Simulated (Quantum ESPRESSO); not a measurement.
# CuO (Tenorite): band structure with LDA

Crystal: CuO (Tenorite).

```
CELL_PARAMETERS angstrom
2.34465 -1.71340 0.00000
2.34465 1.71340 0.00000
-0.86055 0.00000 5.05944
ATOMIC_POSITIONS crystal
Cu 0.49680 0.00320 0.50000
Cu 0.00320 0.49680 0.00000
O 0.40560 0.57140 0.75370
O 0.57140 0.40560 0.25370
```

* Program: Quantum ESPRESSO 7.5
* Task: band structure
* Functional: LDA
* Potentials or basis: GBRV 1.5 LDA
* Cutoff: 762 eV
* Density cutoff: 6095 eV
* k mesh: 10 × 10 × 5
* Occupations: fermi-dirac, width 0.05 eV
* Spin: no spin polarisation
* Form of the LDA correlation: PZ81
* Mixing beta: 0.5
* Most SCF iterations: 120
* SCF threshold: 8e-10 Ry

| Quantity | Value |
| --- | --- |
| Pressure | -8.7 GPa |
| Largest force | 0.793 eV/Å |
| Band gap on the k mesh | none (metal or under the smearing width) |

Forces on the atoms (eV/Å):
```
Cu  -0.588 -0.307  0.222
Cu  -0.588  0.307  0.222
O    0.588 -0.484 -0.222
O    0.588  0.484 -0.222
```

Stress tensor (GPa, compression positive):
```
 -9.58   0.00  -0.54
  0.00  -5.49   0.00
 -0.54   0.00 -11.17
```

Levels at the corners of the path, in eV from the Fermi level:
```csv
point,band 22,band 23,band 24,band 25,band 26,band 27,band 28,band 29
Γ,-2.26,-2.17,-1.68,0.22,0.93,1.65,5.88,7.98
Y,-2.16,-1.66,-1.25,-0.67,1.07,3.18,6.80,8.33
F,-1.88,-1.36,-1.34,-0.66,0.20,4.07,5.95,8.48
L,-1.69,-1.33,-1.33,-0.41,-0.41,5.04,5.04,8.77
I,-1.84,-1.52,-1.52,-0.29,-0.29,5.68,5.68,8.85
I1,-1.84,-1.52,-1.52,-0.29,-0.29,5.68,5.68,8.85
Z,-2.27,-1.50,-1.50,0.25,0.25,3.84,3.84,11.46
F1,-1.88,-1.36,-1.34,-0.66,0.20,4.07,5.95,8.48
Y,-2.16,-1.66,-1.25,-0.67,1.07,3.18,6.80,8.33
X1,-2.04,-1.41,-1.35,-1.31,0.89,4.71,6.98,7.44
X,-2.04,-1.41,-1.35,-1.31,0.89,4.71,6.98,7.44
Γ,-2.26,-2.17,-1.68,0.22,0.93,1.65,5.88,7.98
N,-1.63,-1.52,-1.42,-0.03,0.29,4.67,6.13,6.79
M,-2.19,-1.75,-1.64,-0.09,0.74,4.96,6.34,7.89
Γ,-2.26,-2.17,-1.68,0.22,0.93,1.65,5.88,7.98
```

It took 120 s on 2 MPI ranks on Arm Neoverse V2, on a shared host, peak memory 0.46 GiB a rank.

Caveat: the run has no spin polarisation; semilocal functionals often make such compounds metallic where correlation or magnetic order opens a gap, which also shifts bond lengths. With open d or f shells a metallic result of LDA can be an artefact of self-interaction; +U or a hybrid may open a gap.
